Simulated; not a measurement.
**InP: the effect of functional**

InP:

```xyz
2
Lattice="0.0000 2.8231 2.8231 2.8231 0.0000 2.8231 2.8231 2.8231 0.0000" Properties=species:S:1:pos:R:3 pbc="T T T"
In    0.0000    0.0000    0.0000
P     2.8231    2.8231    2.8231
```

Measurements of this composition are mostly on another form, of space group No. 216.

The cell isn't the ideal one: volume scaled by 1.06.

Alike in all runs:

```yaml
Program: an electronic-structure code
Task: single point
Potentials_or_basis: all-electron LAPW, scalar-relativistic
Basis_error_allowed: 0.001 eV/atom
k_mesh: 8 × 8 × 8
Occupations: fermi-dirac, width 0.05 eV
Spin: no spin polarisation
```

```tsv
functional	cutoff	pressure (GPa)
LDA	187 eV (chosen from the basis error)	?
PBEsol	186 eV (chosen from the basis error)	-6.7
r2SCAN	186 eV (chosen from the basis error)	-5.8
```

Problem. What does the run with functional LDA give?

Solution. Pressure -8.2 GPa.

Wall-clock times with 2 atoms in the input: LDA single point, 10 s; r2SCAN single point, 11 s; PBEsol single point, 12 s. They ran on one thread of AMD EPYC 7R43 (Zen 3). Each time covers all that its run computed. The hosts were shared, so the times are rough. The program was a development build.
